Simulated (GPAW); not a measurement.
Crystal: PtSe2 (Sudovikovite).

```
Pt Se
1.0
     3.72400    0.00000    0.00000
    -1.86200    3.22508    0.00000
     0.00000    0.00000    5.06200
Pt Se
1 2
Cartesian
  0.0000 0.0000 0.0000
  1.8620 1.0750 3.7965
  0.0000 2.1501 1.2655
```

```yaml
Program: GPAW 26.7.0
Task: relaxation of cell and atoms
Functional: revPBE
Dispersion: D4
Potentials_or_basis: the program's PAW data sets (release 1.2.1) made for this functional
Cutoff: 600 eV
Basis: pw
k_mesh: 6 × 6 × 4
Occupations: fermi-dirac, width 0.05 eV
Spin: no spin polarisation
```

At the start: pressure 2.5 GPa; volume 20.27 Å³/atom.

Question: How do energy, volume and symmetry change on relaxing?

Answer: Over 13 steps the energy falls by 28.8 meV/atom and the volume is 19.38 Å³/atom (-4.4 %); space group P-3m1 (No. 164, to 0.05 Å).

Step by step:
```
step  energy change (eV)  largest force (eV/Å)  pressure (GPa)  volume (Å³)
   1              0.0000                0.7283            2.53        60.80
   2             -0.0169                0.5463            1.19        61.07
   3             -0.0366                0.1459           -1.58        61.55
   4             -0.0403                0.0769           -1.91        61.46
   5             -0.0567                0.1851           -2.45        60.47
   6             -0.0664                0.2669           -1.73        59.42
   7             -0.0739                0.1838           -0.18        58.45
   8             -0.0766                0.0578            0.66        58.20
   9             -0.0786                0.0067            0.94        58.12
  10             -0.0828                0.0941            1.10        58.02
  11             -0.0856                0.0892            0.70        58.02
  12             -0.0864                0.0338            0.20        58.10
  13             -0.0865                0.0051            0.02        58.14
```

Final structure:
```
Pt Se
1.0
     3.75962    0.00000    0.00000
    -1.87980    3.25592    0.00000
     0.00000    0.00000    4.74992
Pt Se
1 2
Direct
  0.00000 0.00000 0.00000
  0.66667 0.33333 0.72927
  0.33333 0.66667 0.27073
```

Caveat: the real-space grid changes only in steps as the cell moves; pairwise dispersion overbinds metals, which lowers pressure and volume.

Cost: the revPBE+D4 cell relaxation behind this (3 atoms in its input) took 3.1 min (wall time) on one thread of AMD EPYC 9R45 (Zen 5). The host was shared with other jobs.
